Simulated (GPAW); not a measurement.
Input of a GPAW 26.7.0 run:

Contents of run.py:

```python
from ase import Atoms
from ase.dft.bandgap import bandgap
from ase.io import write
from ase.units import GPa
from gpaw import GPAW, PW

atoms = Atoms(['Bi', 'Te', 'Te', 'Te'],
              cell=[[2.1583991894, 1.246152353, 8.2915284248],
                    [-2.1583991894, 1.246152353, 8.2915284248],
                    [0.0, -2.492304706, 8.2915284248]],
              scaled_positions=[[0.607435, 0.607435, 0.607435],
                                [0.19482, 0.19482, 0.19482],
                                [0.022723, 0.022723, 0.022723],
                                [0.776523, 0.776523, 0.776523]],
              pbc=True)

calc = GPAW(mode=PW(600),
            xc='LDA',
            kpts={'size': (5, 5, 5), 'gamma': True},
            occupations={'name': 'fermi-dirac', 'width': 0.05},
            nbands=29,
            convergence={'density': 1e-05, 'energy': 1e-05},
            maxiter=150,
            txt='gpaw.txt')
atoms.calc = calc
energy = atoms.get_potential_energy()
forces = atoms.get_forces()
stress = atoms.get_stress()
calc.write('gs.gpw')
write('result.traj', atoms)
print(f'Energy: {energy:.6f} eV')
print('Forces (eV/A):')
print(forces.round(4))
print('Stress (GPa):', (stress / GPa).round(3))
print('Fermi level:', round(calc.get_fermi_level(), 4), 'eV')
print(f'Gap: {bandgap(calc)[0]:.4f} eV, direct: {bandgap(calc, direct=True)[0]:.4f} eV')

path = atoms.cell.bandpath('GLB1,BZGX,QFP1Z,LP', npoints=60, eps=1e-4)
bs_calc = calc.fixed_density(kpts=path, symmetry='off', nbands=51,
                             convergence={'bands': 'CBM+6.0', 'eigenstates': 1e-6}, txt='bands.txt')
bs = bs_calc.band_structure()
bs.write('bs.json')
print(f'Gap on the path: {bandgap(bs_calc)[0]:.4f} eV')
```

Potentials or basis: the program's PAW data sets (release 1.2.1) made for this functional, pw.

Command:

```bash
$ OMP_NUM_THREADS=1 python run.py
```

(1) Estimate the pressure.

(2) Estimate the band gap along the path.

(3) What does it give for the largest force?

## Answers

(1) -3.9 GPa.

(2) none (metal or under the smearing width).

(3) 0.085 eV/Å.

Caveat: spin-orbit coupling is left out, which moves the levels of the heavy elements; the program warned that so skewed a cell can give wrong results.

Timing: the LDA band structure behind this (4 atoms in its input) took 8.2 min of wall time on one thread of Arm Neoverse V2. The host was shared with other jobs.
